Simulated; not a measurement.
# ScS (Fm-3m): further runs

Aim: see how the results for ScS move with the level of theory and the settings. Levels: PBE, LDA, PBEsol, RPBE, revPBE. Tasks: band structure.

Everything below comes from runs of the program. Logs are shortened: lines on timing, memory, paths and dates and some standing lists are left out, and cuts for length are marked.

### 1 Starting point

The structure is cubic, space group Fm-3m (No. 225). The conventional cell has a = 5.166 Å, b = 5.166 Å, c = 5.166 Å, α = 90.00°, β = 90.00°, γ = 90.00°. Around Sc (site symmetry m-3m) lie 6 S at 2.58 Å. S (site symmetry m-3m) has 6 Sc at 2.58 Å as nearest neighbours.

### 2 Band structure, PBE

input.yaml

```yaml
crystal:
  lattice:
    - [0.0, 2.583, 2.583]
    - [2.583, 0.0, 2.583]
    - [2.583, 2.583, 0.0]
  atoms:
    - { symbol: Sc, position: [0.5, 0.5, 0.5] }
    - { symbol: S, position: [0.0, 0.0, 0.0] }
hamiltonian:
  xc: pbe
  pseudopotentials: { kind: paw }
kpoints:
  mp_grid: { grid: [9, 9, 9] }
  band_path:
    path:
      - [[0.0, 0.0, 0.0], [0.5, 0.0, 0.5], [0.5, 0.25, 0.75], [0.375, 0.375, 0.75], [0.0, 0.0, 0.0], [0.5, 0.5, 0.5], [0.625, 0.25, 0.625], [0.5, 0.25, 0.75], [0.5, 0.5, 0.5], [0.375, 0.375, 0.75]]
      - [[0.625, 0.25, 0.625], [0.5, 0.0, 0.5]]
    npoints: 14
scf:
  occupations: { method: fermi_dirac, width: 0.05 }
  n_extra_bands: 6
output:
  forces: true
  stress: true
  eigenvalues: true
  fatbands: false
```

Potentials or basis: built-in PAW.

Launch:

```sh
dft run input.yaml --threads 2 --pin off --max-ram 5632MiB --backend cpu --events-out ev --progress --plain --runs-dir out
```

Standard output:

```text
Warning: RAYON_NUM_THREADS=2 ignored (pool sized by the plan → 2); use --threads N
scf.n_extra_bands = 6 over 9 filled bands (N_el = 17.0): the run solves 15 bands
Engine: dft, aarch64-unknown-linux-gnu
Pseudopotentials: kind: paw
Pseudopotential: Sc, paw, valence charge 11, recommended cutoff 420 eV (normal), Sc.paw
Pseudopotential: S, paw, valence charge 6, recommended cutoff 420 eV (normal), S.paw
Functional definition: PBE
  parameter kappa = 0.804
  parameter beta = 0.06672455060314922
  exchange = pbe_x(kappa = kappa, mu = beta*pi^2/3)
  correlation = pbe_c(beta = beta)
Crystal: 2 atoms, lattice volume = 34.467 Å³
Basis set: ecut = 420 eV, 645 PW (Γ), exchange–correlation on 50×50×50 points (8 copies of the dense FFT grid, shifted against one another)
Bands: 15, of which v1, the nominal top of the filled ones, is band 9 counted from 1 (8 counted from 0)
Symmetry: 48 space group operations
Space group: Fm-3m (ITA 225), of the structure as read, at distance tolerance 3.3e-5 Å
k-points: 35 of 729
Non-local potential: Sc, projectors of the file, l = 0: 3, l = 1: 2, l = 2: 3, l = 3: 1
Non-local potential: S, projectors of the file, l = 0: 2, l = 1: 2, l = 2: 2
PAW form: soft (Blöchl's): semilocal exchange-correlation on the pseudo side does not see the compensation charge
PAW one-centre angular grid: Sc, 590 points (default); XC on 64 Gauss nodes
PAW one-centre angular grid: S, 110 points (default); XC on 64 Gauss nodes
Initial density: superposition of atomic densities (neutral atoms: chi_scale 0, normalization atom), corrected by the library's trained network
Initial wavefunctions: pseudopotential atomic-orbital guess
Functional: x = pbe(κ = 0.804, μ = 0.2195149727645171), c = pbe(β = 0.06672455060314922)
SCF iter   1: F=—  HF=-3041.647188 eV  |F-HF|=—  |Δ(HF+E_count)|=         —  Δρ=8.41e-4  dr2=1.95e-4  ethr=1.77e-3  ⟨swp⟩=6.1  Hψ=2746  notcnv=0
preconditioner: auto → none  [metal: Δε(μ)=0.050 eV  Ē_g=10.081 eV  σ=0.050 eV  W_gap=0.24  n_scr=8 (ndim 8)  ℏωp=19.0 eV  f_vac=0.000  D(μ)=1.08/eV (n_scr^D=8)  sad-step TF]
SCF iter   2: F=—  HF=-3041.646306 eV  |F-HF|=—  |Δ(HF+E_count)|=   8.82e-4  Δρ=6.23e-4  dr2=2.02e-4  ethr=1.15e-6  ⟨swp⟩=2.1  Hψ=1048  notcnv=0
SCF iter   3: F=—  HF=-3041.646310 eV  |F-HF|=—  |Δ(HF+E_count)|=   3.66e-6  Δρ=1.65e-4  dr2=7.48e-6  ethr=1.15e-6  ⟨swp⟩=2.1  Hψ=615  notcnv=0
SCF iter   4: F=—  HF=-3041.646289 eV  |F-HF|=—  |Δ(HF+E_count)|=   2.06e-5  Δρ=4.00e-5  dr2=4.84e-7  ethr=4.40e-8  ⟨swp⟩=2.0  Hψ=634  notcnv=0
SCF iter   5: F=—  HF=-3041.646289 eV  |F-HF|=—  |Δ(HF+E_count)|=   1.16e-7  Δρ=2.13e-5  dr2=2.37e-7  ethr=2.85e-9  ⟨swp⟩=2.4  Hψ=764  notcnv=0
SCF iter   6: F=-3041.646289 eV  HF=-3041.646289 eV  |F-HF|=1.44e-8  |Δ(HF+E_count)|=   5.94e-8  Δρ=6.20e-6  dr2=2.04e-8  ethr=5.88e-10  ⟨swp⟩=4.4  Hψ=1951  notcnv=0
SCF 1 converged in 6 iterations: F = -3041.646289 eV  dr2 = 2.04e-8
NSCF: frozen V_eff on 142 k-points
SCF converged after 6 iterations
Free energy (F): -3041.646289 eV
Harris-Foulkes:  -3041.646289 eV  (|F-HF|=1.44e-8)
Internal energy: -3041.637790 eV  (E = F + TS)
E sigma→0 (E₀):  -3041.642040 eV
Entropy (-TS):   -0.008499 eV (-4.249 meV/atom)
Fermi energy:    12.489266 eV
--- Per-component energies (eV) ---
  E_band       = -123.835918
  E_kinetic    = 374.085988
  E_local      = -857.880649  (includes V_loc(G=0)·N_el)
  E_nonlocal   = 110.772863
  E_hartree    = 295.758962
  E_xc         = -204.575588
  E_vxc        = -220.878673  (∫ρ·V_xc dr)
  E_paw        = -1556.110426  (= ΣΔE_a)
  E_vpaw       = -121.452550  (= ΣTr[D̂ρ^β])
  E_aug_tail   = 0.000013  (compensation charges beyond the density's cutoff)
  E_ewald      = -1203.688952
  E_smearing   = -0.008499  (= −TS)
  E_closure    = -0.000000  (closes the sum)
  Σ components = -3041.646289   (vs F -3041.646289, Δ=0.00e0)
--- Forces (eV/Å), atoms counted from 1 ---
  atom   1  Sc     0.00000000    -0.00000000     0.00000000
  atom   2  S     -0.00000000     0.00000000     0.00000000
  max |Σ_I F_I| component: 7.40e-29 eV/Å
--- Stress (GPa, compression-positive) ---
        3.119440       0.000000      -0.000000
        0.000000       3.119440       0.000000
        0.000000      -0.000000       3.119440
  P = ⅓ Tr σ = 3.1194 GPa (31.194 kbar)
--- Band table (eV; the first three rows and the last of 35) ---
  k-point 0: bands = ["-37.8047", "-16.4137", "-16.4137", "-16.4137", "-3.1206", "9.4924", "9.4924", "9.4924", "12.1734", "12.1734", "12.1734", "12.6785", "12.6785", "15.1582", "21.1393"]
  k-point 1: bands = ["-37.8026", "-16.4376", "-16.4158", "-16.4158", "-2.9818", "8.6791", "9.0849", "9.0849", "12.3874", "12.3874", "12.4044", "13.2406", "13.2406", "15.8063", "20.9022"]
  k-point 2: bands = ["-37.7975", "-16.4973", "-16.4211", "-16.4211", "-2.6050", "7.2004", "8.3772", "8.3772", "12.7454", "12.8916", "12.8916", "14.4814", "14.4814", "16.9120", "20.2971"]
  k-point 34: bands = ["-37.7821", "-16.5374", "-16.5127", "-16.4764", "-1.7773", "6.3647", "6.8771", "7.2259", "12.9171", "13.6626", "14.4653", "14.8027", "15.0625", "19.1484", "19.6513"]
```

Wall time 1.2 s (2 threads of Arm Neoverse V2, shared host); peak memory 0.29 GiB.

Results:

- Free energy: -3041.6463 eV
- Pressure: 3.1 GPa
- Band gap on the k mesh: none (metal or under the smearing width)

Levels at the corners of the path, in eV from the Fermi level:
| point | band 6 | band 7 | band 8 | band 9 | band 10 | band 11 |
| --- | --- | --- | --- | --- | --- | --- |
| Γ | -3.00 | -3.00 | -3.00 | -0.32 | -0.32 | -0.32 |
| X | -6.42 | -4.25 | -4.25 | -2.22 | 1.06 | 2.32 |
| W | -5.79 | -5.79 | -5.44 | 0.80 | 0.80 | 1.96 |
| K | -6.12 | -5.91 | -4.70 | -0.48 | 1.99 | 2.17 |
| Γ | -3.00 | -3.00 | -3.00 | -0.32 | -0.32 | -0.32 |
| L | -7.55 | -5.03 | -5.03 | 1.78 | 1.78 | 2.04 |
| U | -6.12 | -5.91 | -4.70 | -0.48 | 1.99 | 2.17 |
| W | -5.79 | -5.79 | -5.44 | 0.80 | 0.80 | 1.96 |
| L | -7.55 | -5.03 | -5.03 | 1.78 | 1.78 | 2.04 |
| K | -6.12 | -5.91 | -4.70 | -0.48 | 1.99 | 2.17 |
| U | -6.12 | -5.91 | -4.70 | -0.48 | 1.99 | 2.17 |
| X | -6.42 | -4.25 | -4.25 | -2.22 | 1.06 | 2.32 |

### 3 Band structure, LDA

Changes to input.yaml since step 2:

```diff
@@ -9,3 +9,3 @@
 hamiltonian:
-  xc: pbe
+  xc: lda
   pseudopotentials: { kind: paw }
@@ -26 +26,5 @@
   fatbands: false
+  write_density: true
+  write_potential: true
+  elf: true
+  volumetric_format: npy
```

Potentials or basis: built-in PAW.

Launch:

```sh
dft run input.yaml --threads 2 --pin off --max-ram 5632MiB --backend cpu --events-out ev --progress --plain --runs-dir out
```

Run time: 1.1 s. Hardware: 2 threads of Arm Neoverse V2, shared host; peak memory 0.31 GiB.

Results (log left out):

```yaml
Free_energy: -2962.7066 eV
Pressure: -4.3 GPa
Band_gap_on_the_k_mesh: none (metal or under the smearing width)
```

Levels at the corners of the path, in eV from the Fermi level:
| point | band 5 | band 6 | band 7 | band 8 | band 9 | band 10 | band 11 | band 12 |
| --- | --- | --- | --- | --- | --- | --- | --- | --- |
| Γ | -15.45 | -2.87 | -2.87 | -2.87 | -0.33 | -0.33 | -0.33 | 0.18 |
| X | -14.29 | -6.30 | -4.12 | -4.12 | -2.22 | 1.06 | 2.32 | 2.32 |
| W | -14.09 | -5.68 | -5.68 | -5.35 | 0.81 | 0.81 | 1.95 | 2.33 |
| K | -14.12 | -6.01 | -5.81 | -4.59 | -0.48 | 1.98 | 2.17 | 2.44 |
| Γ | -15.45 | -2.87 | -2.87 | -2.87 | -0.33 | -0.33 | -0.33 | 0.18 |
| L | -13.99 | -7.47 | -4.94 | -4.94 | 1.78 | 1.78 | 2.05 | 2.39 |
| U | -14.12 | -6.01 | -5.81 | -4.59 | -0.48 | 1.98 | 2.17 | 2.44 |
| W | -14.09 | -5.68 | -5.68 | -5.35 | 0.81 | 0.81 | 1.95 | 2.33 |
| L | -13.99 | -7.47 | -4.94 | -4.94 | 1.78 | 1.78 | 2.05 | 2.39 |
| K | -14.12 | -6.01 | -5.81 | -4.59 | -0.48 | 1.98 | 2.17 | 2.44 |
| U | -14.12 | -6.01 | -5.81 | -4.59 | -0.48 | 1.98 | 2.17 | 2.44 |
| X | -14.29 | -6.30 | -4.12 | -4.12 | -2.22 | 1.06 | 2.32 | 2.32 |

Caveat: the PAW data sets come from PBE, with cores solved anew for the run's functional, which leaves a small shift of forces and pressure.

### 4 Band structure, PBEsol

Changes to input.yaml since step 3:

```diff
@@ -9,3 +9,3 @@
 hamiltonian:
-  xc: lda
+  xc: pbesol
   pseudopotentials: { kind: paw }
@@ -26,5 +26 @@
   fatbands: false
-  write_density: true
-  write_potential: true
-  elf: true
-  volumetric_format: npy
```

Launch:

```sh
dft run input.yaml --threads 2 --pin off --max-ram 5632MiB --backend cpu --events-out ev --progress --plain --runs-dir out
```

It took 1.2 s on 2 threads of Arm Neoverse V2, shared host; peak memory 0.29 GiB.

The run converged. Its results:

```
Free energy            : -3000.2883 eV
Pressure               : -1.2 GPa
Band gap on the k mesh : none (metal or under the smearing width)
```

Levels at the corners of the path, in eV from the Fermi level:
```tsv
point	band 4	band 5	band 6	band 7	band 8	band 9	band 10	band 11	band 12	band 13
Γ	-28.74	-15.55	-2.93	-2.93	-2.93	-0.32	-0.32	-0.32	0.20	0.20
X	-28.80	-14.38	-6.39	-4.19	-4.19	-2.25	1.08	2.36	2.36	2.76
W	-28.81	-14.18	-5.76	-5.76	-5.40	0.82	0.82	1.96	2.37	2.40
K	-28.79	-14.21	-6.09	-5.88	-4.65	-0.49	2.02	2.20	2.46	2.47
Γ	-28.74	-15.55	-2.93	-2.93	-2.93	-0.32	-0.32	-0.32	0.20	0.20
L	-28.76	-14.09	-7.54	-4.99	-4.99	1.81	1.81	2.07	2.30	4.71
U	-28.79	-14.21	-6.09	-5.88	-4.65	-0.49	2.02	2.20	2.46	2.47
W	-28.81	-14.18	-5.76	-5.76	-5.40	0.82	0.82	1.96	2.37	2.40
L	-28.76	-14.09	-7.54	-4.99	-4.99	1.81	1.81	2.07	2.30	4.71
K	-28.79	-14.21	-6.09	-5.88	-4.65	-0.49	2.02	2.20	2.46	2.47
U	-28.79	-14.21	-6.09	-5.88	-4.65	-0.49	2.02	2.20	2.46	2.47
X	-28.80	-14.38	-6.39	-4.19	-4.19	-2.25	1.08	2.36	2.36	2.76
```

Caveat: the PAW data sets come from PBE, with cores solved anew for the run's functional, which leaves a small shift of forces and pressure.

### 5 Band structure, RPBE

Changes to input.yaml since step 4:

```diff
@@ -9,3 +9,3 @@
 hamiltonian:
-  xc: pbesol
+  xc: rpbe
   pseudopotentials: { kind: paw }
@@ -26 +26,5 @@
   fatbands: false
+  write_density: true
+  write_potential: true
+  elf: true
+  volumetric_format: npy
```

Launch:

```sh
dft run input.yaml --threads 2 --pin off --max-ram 5632MiB --backend cpu --events-out ev --progress --plain --runs-dir out
```

Wall time 1.2 s (2 threads of Arm Neoverse V2, shared host); peak memory 0.32 GiB.

The run converged. Its results:

```
Free energy            : -3049.2772 eV
Pressure               : 6.0 GPa
Band gap on the k mesh : none (metal or under the smearing width)
```

Levels at the corners of the path, in eV from the Fermi level:
```tsv
point	band 6	band 7	band 8	band 9	band 10	band 11
Γ	-3.05	-3.05	-3.05	-0.31	-0.31	-0.31
X	-6.46	-4.30	-4.30	-2.21	1.05	2.32
W	-5.84	-5.84	-5.47	0.80	0.80	1.96
K	-6.17	-5.94	-4.74	-0.48	1.98	2.16
Γ	-3.05	-3.05	-3.05	-0.31	-0.31	-0.31
L	-7.58	-5.06	-5.06	1.78	1.78	2.04
U	-6.17	-5.94	-4.74	-0.48	1.98	2.16
W	-5.84	-5.84	-5.47	0.80	0.80	1.96
L	-7.58	-5.06	-5.06	1.78	1.78	2.04
K	-6.17	-5.94	-4.74	-0.48	1.98	2.16
U	-6.17	-5.94	-4.74	-0.48	1.98	2.16
X	-6.46	-4.30	-4.30	-2.21	1.05	2.32
```

Caveat: the PAW data sets come from PBE, with cores solved anew for the run's functional, which leaves a small shift of forces and pressure.

### 6 Band structure, revPBE

Changes to input.yaml since step 5:

```diff
@@ -9,3 +9,3 @@
 hamiltonian:
-  xc: rpbe
+  xc: revpbe
   pseudopotentials: { kind: paw }
```

Potentials or basis: built-in PAW.

Launch:

```sh
dft run input.yaml --threads 2 --pin off --max-ram 5632MiB --backend cpu --events-out ev --progress --plain --runs-dir out
```

It took 1.2 s on 2 threads of Arm Neoverse V2, shared host; peak memory 0.32 GiB.

The run converged. Its results:

| Item | Value |
| --- | --- |
| Free energy | -3047.1067 eV |
| Pressure | 5.3 GPa |
| Band gap on the k mesh | none (metal or under the smearing width) |

Levels at the corners of the path, in eV from the Fermi level:
```tsv
point	band 4	band 5	band 6	band 7	band 8	band 9	band 10	band 11	band 12	band 13
Γ	-28.97	-15.65	-3.04	-3.04	-3.04	-0.31	-0.31	-0.31	0.19	0.19
X	-29.04	-14.50	-6.45	-4.28	-4.28	-2.21	1.05	2.32	2.32	2.74
W	-29.04	-14.30	-5.83	-5.83	-5.46	0.80	0.80	1.96	2.33	2.37
K	-29.02	-14.33	-6.16	-5.93	-4.73	-0.48	1.98	2.16	2.43	2.44
Γ	-28.97	-15.65	-3.04	-3.04	-3.04	-0.31	-0.31	-0.31	0.19	0.19
L	-28.99	-14.22	-7.57	-5.05	-5.05	1.78	1.78	2.04	2.34	4.63
U	-29.02	-14.33	-6.16	-5.93	-4.73	-0.48	1.98	2.16	2.43	2.44
W	-29.04	-14.30	-5.83	-5.83	-5.46	0.80	0.80	1.96	2.33	2.37
L	-28.99	-14.22	-7.57	-5.05	-5.05	1.78	1.78	2.04	2.34	4.63
K	-29.02	-14.33	-6.16	-5.93	-4.73	-0.48	1.98	2.16	2.43	2.44
U	-29.02	-14.33	-6.16	-5.93	-4.73	-0.48	1.98	2.16	2.43	2.44
X	-29.04	-14.50	-6.45	-4.28	-4.28	-2.21	1.05	2.32	2.32	2.74
```

Caveat: the PAW data sets come from PBE, with cores solved anew for the run's functional, which leaves a small shift of forces and pressure.

### 7 Overview

| level | gap on the mesh (eV) | pressure (GPa) |
| --- | --- | --- |
| PBE | none | 3.1 |
| LDA | none | -4.3 |
| PBEsol | none | -1.2 |
| RPBE | none | 6.0 |
| revPBE | none | 5.3 |

Alike in all rows: task band structure; potentials or basis built-in PAW; no spin polarisation; cell as given; k mesh 9 × 9 × 9; cutoff (eV) 420; smearing fermi-dirac 0.05 eV.

Every run on the cell as given and a fine mesh finds a metal. The pressure there spans -4.3 GPa (LDA) to 6.0 GPa (RPBE); a positive pressure means that this level wants a larger cell, a negative one a smaller.

Caveats: the PAW data sets come from PBE, with cores solved anew for the run's functional, which leaves a small shift of forces and pressure (some runs).

Absolute energies hang on the potentials; compare differences alone.
